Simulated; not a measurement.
# Two inputs for WO3

This input was run with an electronic-structure code:

```yaml
crystal:
  lattice:
    - [5.3058395691, 0.0, 0.0]
    - [0.0, 5.20732218, 0.0]
    - [-0.2016576337, 0.0, 7.6905453928]
  atoms:
    - { symbol: W, position: [0.74583531, 0.2683287, 0.71675893] }
    - { symbol: W, position: [0.25416469, 0.7683287, 0.78324107] }
    - { symbol: W, position: [0.25416469, 0.7316713, 0.28324107] }
    - { symbol: W, position: [0.74583531, 0.2316713, 0.21675893] }
    - { symbol: O, position: [0.45928608, 0.0346377, 0.21601337] }
    - { symbol: O, position: [0.25168037, 0.68289846, 0.00606495] }
    - { symbol: O, position: [0.54071392, 0.9653623, 0.78398663] }
    - { symbol: O, position: [0.03324917, 0.03728333, 0.78377184] }
    - { symbol: O, position: [0.25168037, 0.81710154, 0.50606495] }
    - { symbol: O, position: [0.96675083, 0.96271667, 0.21622816] }
    - { symbol: O, position: [0.45928608, 0.4653623, 0.71601337] }
    - { symbol: O, position: [0.96675083, 0.53728333, 0.71622816] }
    - { symbol: O, position: [0.03324917, 0.46271667, 0.28377184] }
    - { symbol: O, position: [0.54071392, 0.5346377, 0.28398663] }
    - { symbol: O, position: [0.74831963, 0.31710154, 0.99393505] }
    - { symbol: O, position: [0.74831963, 0.18289846, 0.49393505] }
kpoints:
  mp_grid: { grid: [4, 5, 3] }
scf:
  occupations: { method: fermi_dirac, width: 0.02 }
  mixing: { preconditioner: kerker_dos }
hamiltonian:
  xc: pbe
  pseudopotentials: { kind: paw }
  hubbard: { sites: [{ species: W, l: d, u_eff: 8.0 }], double_counting: amf }
output:
  forces: true
  stress: true
  populations: true
  efg: { quadrupole_moments_barn: { O: -0.02558 }, contact_densities: true }
```

```sh
dft run input.yaml --threads 1 --pin off --max-ram 2560MiB --backend cpu --events-out ev --progress --plain --runs-dir out
```

It converged. Of its output the block on the nuclei alone is shown, without the SCF iterations, energies, forces and stress (one atom of each set):

```
--- PAW observables at the nuclei: V_zz in 10²¹ V/m², potentials from the cell's mean, atoms counted from 1 ---
  atom   1  W  V_zz =   +14.622587   η = 0.3508   by run symmetry: allowed
            electrostatic potential = -14800.381543 V   contact ρ = 8822142.759300 e/Å³
  atom   5  O  V_zz =    +4.440272   η = 0.0353   by run symmetry: allowed   C_q = -2.7464 MHz
            electrostatic potential = -623.829804 V   contact ρ = 2157.367416 e/Å³
  atom   6  O  V_zz =    +2.786072   η = 0.1222   by run symmetry: allowed   C_q = -1.7232 MHz
            electrostatic potential = -623.710999 V   contact ρ = 2158.221187 e/Å³
  atom   8  O  V_zz =    +4.225444   η = 0.2094   by run symmetry: allowed   C_q = -2.6135 MHz
            electrostatic potential = -623.807262 V   contact ρ = 2157.371233 e/Å³
```

(1) Can these gradients be trusted, and how do they compare with a run on standard settings?

Results:

(1) As results of these settings, within the limits told below. Against the standard input the change is `hamiltonian.hubbard`: not typed → {sites: [{species: W, l: d, u_eff: 8.0}], double_counting: amf}; `scf.mixing.preconditioner`: not typed → kerker_dos. A site carries the number of its first atom; V_zz in 10²¹ V/m².

```json
{"site": "W", "atom": "1", "V_zz standard": "14.30", "η standard": "0.35", "V_zz here": "14.62", "η here": "0.35"}
{"site": "O5", "atom": "5", "V_zz standard": "4.30", "η standard": "0.10", "V_zz here": "4.44", "η here": "0.04"}
{"site": "O6", "atom": "6", "V_zz standard": "2.72", "η standard": "0.13", "V_zz here": "2.79", "η here": "0.12"}
{"site": "O8", "atom": "8", "V_zz standard": "3.88", "η standard": "0.36", "V_zz here": "4.23", "η here": "0.21"}
```

The largest change of V_zz is on O8, from 3.88 to 4.23. The whole tensor moves most on W, by 1.08 along its most changed direction. In per cent, |V_zz| changes by +2 on W, +3 to +9 on O (all sites that start above 0.5). Where |V_zz| stays above 0.1, η moves most on O8, from 0.36 to 0.21. SCF iterations: 9 and 12.

On the reference run: Without spin–orbit coupling the gradients at and beside W can be off by some per cent, at some sites by more.

Of two timed runs behind this (inputs of 16 atoms), the shorter took 23 s of wall time and the longer 34 s, on one thread of Intel Xeon Platinum 8488C (Sapphire Rapids). The hosts were shared, and the program was a development build.
